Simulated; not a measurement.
Input file:

```yaml
crystal:
  lattice:
    - [3.569767, -2.99478, 0.0]
    - [3.569767, 2.99478, 0.0]
    - [0.0, 0.0, 9.462652]
  atoms:
    - { symbol: C, position: [0.5, 0.5, 0.5] }
    - { symbol: C, position: [0.0, 0.0, 0.0] }
    - { symbol: Se, position: [0.712422, 0.287578, 0.620615] }
    - { symbol: Se, position: [0.287578, 0.712422, 0.379385] }
    - { symbol: Se, position: [0.7359059129, 0.1995240465, 0.1493648684] }
    - { symbol: Se, position: [0.212422, 0.787578, 0.879385] }
basis:
  ecutwfc: 420
kpoints:
  mp_grid: { grid: [6, 6, 4] }
hamiltonian:
  xc: pbe
scf:
  occupations: { method: gaussian, width: 0.02 }
output:
  forces: true
  stress: true
  eigenvalues: true
  populations: true
```

It can be run as
```bash
dft run input.yaml --threads 1 --pin off --backend cpu --events-out ev --progress --plain --runs-dir out  # memory cap (--max-ram) not shown
```

All numbers below come from DFT PBE, scalar-relativistic, plane waves, PAW.

Abridged output (iterations and final results):

```
SCF iter   1: F=—  HF=-22373.293119 eV  |F-HF|=—  |Δ(HF+E_count)|=         —  Δρ=3.56e-3  dr2=4.33e-2  ethr=1.77e-3  ⟨swp⟩=6.9  Hψ=13008  notcnv=0
SCF iter   2: F=—  HF=-22373.291137 eV  |F-HF|=—  |Δ(HF+E_count)|=   1.98e-3  Δρ=2.13e-3  dr2=1.29e-2  ethr=6.01e-5  ⟨swp⟩=3.0  Hψ=5417  notcnv=0  defer=190
SCF iter   3: F=—  HF=-22373.289756 eV  |F-HF|=—  |Δ(HF+E_count)|=   1.38e-3  Δρ=9.20e-4  dr2=1.74e-3  ethr=1.80e-5  ⟨swp⟩=2.0  Hψ=4480  notcnv=0  defer=190
SCF iter   4: F=—  HF=-22373.290344 eV  |F-HF|=—  |Δ(HF+E_count)|=   5.88e-4  Δρ=4.11e-4  dr2=9.35e-4  ethr=2.42e-6  ⟨swp⟩=2.0  Hψ=4787  notcnv=0  defer=190
SCF iter   5: F=—  HF=-22373.290270 eV  |F-HF|=—  |Δ(HF+E_count)|=   7.39e-5  Δρ=1.15e-4  dr2=4.27e-5  ethr=1.30e-6  ⟨swp⟩=2.0  Hψ=3276  notcnv=0  defer=190
SCF iter   6: F=—  HF=-22373.290444 eV  |F-HF|=—  |Δ(HF+E_count)|=   1.73e-4  Δρ=5.92e-5  dr2=1.44e-5  ethr=5.93e-8  ⟨swp⟩=2.0  Hψ=4059  notcnv=0  defer=190
SCF iter   7: F=—  HF=-22373.290449 eV  |F-HF|=—  |Δ(HF+E_count)|=   5.53e-6  Δρ=3.39e-5  dr2=5.15e-6  ethr=2.00e-8  ⟨swp⟩=2.0  Hψ=4294  notcnv=0  defer=190
SCF iter   8: F=—  HF=-22373.290449 eV  |F-HF|=—  |Δ(HF+E_count)|=   1.14e-7  Δρ=9.87e-6  dr2=3.06e-7  ethr=7.15e-9  ⟨swp⟩=2.0  Hψ=3371  notcnv=0  defer=190
SCF iter   9: F=-22373.290450 eV  HF=-22373.290450 eV  |F-HF|=7.14e-9  |Δ(HF+E_count)|=   3.01e-7  Δρ=3.84e-6  dr2=5.28e-8  ethr=1.39e-10  ⟨swp⟩=10.1  Hψ=14238  notcnv=0
SCF 1 converged in 9 iterations: F = -22373.290450 eV  dr2 = 5.28e-8
SCF converged after 9 iterations
Free energy (F): -22373.290450 eV
Harris-Foulkes:  -22373.290450 eV  (|F-HF|=7.14e-9)
Internal energy: -22373.290450 eV  (E = F + TS)
E sigma→0 (E₀):  -22373.290450 eV
Fermi energy:    2.551472 eV
--- Per-component energies (eV) ---
  E_band       = -1950.820381
  E_kinetic    = 628.324257
  E_local      = -12386.970675  (includes V_loc(G=0)·N_el)
  E_nonlocal   = -2324.267866
  E_hartree    = 5883.774248
  E_xc         = -501.745084
  E_vxc        = -496.218178  (∫ρ·V_xc dr)
  E_paw        = -7844.078821  (= ΣΔE_a)
  E_vpaw       = 860.767320  (= ΣTr[D̂ρ^β])
  E_aug_tail   = -0.002470  (compensation charges beyond the density's cutoff)
  E_ewald      = -5828.324038
  E_smearing   =  0.000000  (= −TS)
--- Forces (eV/Å), atoms counted from 1 ---
  atom   1  C      0.00528520     0.09979908    -0.06692128
  atom   2  C     -0.81605256     2.68371834     2.96216040
  atom   3  Se    -0.00223974     0.06742526    -0.00704170
  atom   4  Se    -0.02225558    -0.16973344     0.08900007
  atom   5  Se     0.73688393    -3.28795195    -3.46627404
  atom   6  Se     0.09837583     0.60675338     0.48901115
--- Stress (GPa, compression-positive) ---
        0.203069       0.598284       0.685372
        0.598283      -4.224899      -4.151639
        0.685372      -4.151640      -4.197501
  P = ⅓ Tr σ = -2.7398 GPa (-27.398 kbar)
--- Band table (eV; the first three rows and the last of 76) ---
  k-point 0: bands = ["-45.9963", "-45.9238", "-45.9184", "-45.8273", "-45.8273", "-45.5883", "-45.5676", "-45.5105", "-45.5036", "-45.4872", "-45.4816", "-45.3947", "-45.3946", "-45.3670", "-45.3670", "-45.3514", "-45.2703", "-45.2669", "-45.0448", "-45.0447", "-13.2589", "-12.8750", "-11.3744", "-10.3895", "-5.8610", "-5.4870", "-2.8876", "-2.3945", "-1.1408", "-0.9812", "-0.8036", "-0.6022", "0.4868", "0.8661", "0.9933", "1.4053", "3.4846", "3.6766", "4.2428", "4.6447", "4.9941", "6.2319", "7.7584", "8.4762"]
  k-point 1: bands = ["-45.9963", "-45.9238", "-45.9184", "-45.8273", "-45.8273", "-45.5883", "-45.5676", "-45.5105", "-45.5036", "-45.4872", "-45.4816", "-45.3947", "-45.3946", "-45.3670", "-45.3670", "-45.3514", "-45.2703", "-45.2669", "-45.0448", "-45.0447", "-13.2558", "-12.8804", "-11.3691", "-10.3927", "-5.8456", "-5.5147", "-2.8105", "-2.4056", "-1.2101", "-0.9809", "-0.8434", "-0.6034", "0.5380", "0.8923", "0.9709", "1.3625", "3.5404", "3.7600", "4.1877", "4.5284", "5.1768", "6.4036", "7.5075", "7.8481"]
  k-point 2: bands = ["-45.9963", "-45.9238", "-45.9184", "-45.8273", "-45.8273", "-45.5883", "-45.5676", "-45.5105", "-45.5036", "-45.4872", "-45.4816", "-45.3947", "-45.3946", "-45.3670", "-45.3670", "-45.3514", "-45.2703", "-45.2669", "-45.0448", "-45.0447", "-13.2526", "-12.8858", "-11.3638", "-10.3959", "-5.8275", "-5.5449", "-2.7149", "-2.4326", "-1.2838", "-0.9806", "-0.8788", "-0.6047", "0.6002", "0.9153", "0.9406", "1.3149", "3.6163", "3.8820", "4.1266", "4.3687", "5.3769", "6.7146", "7.2647", "7.2955"]
  k-point 75: bands = ["-45.9963", "-45.9238", "-45.9184", "-45.8273", "-45.8273", "-45.5883", "-45.5676", "-45.5105", "-45.5035", "-45.4872", "-45.4816", "-45.3947", "-45.3946", "-45.3670", "-45.3670", "-45.3514", "-45.2703", "-45.2669", "-45.0448", "-45.0447", "-13.1369", "-12.7940", "-11.3840", "-10.3645", "-5.9186", "-5.6203", "-2.6796", "-2.4288", "-1.9377", "-1.5522", "-1.4499", "-1.0692", "0.4935", "0.8110", "0.9298", "1.2197", "4.0134", "4.1198", "4.4507", "4.5438", "5.2961", "6.7533", "7.7638", "7.9674"]
--- Löwdin populations: 6 sites ---
  site symbol q [e]
     0      C      4.2971
     1      C      4.2517
     2     Se     15.8068
     3     Se     15.7470
     4     Se     15.9779
     5     Se     15.6706
  spilling = 0.003455 (of n_electrons = 72.000000)
```

The run converged.

The cell holds molecules, and where no dispersion correction was added their binding is poorly described.

The PBE single point behind this (6 atoms in its input) took 59 s on one thread (processor not recorded). The program was a development build.
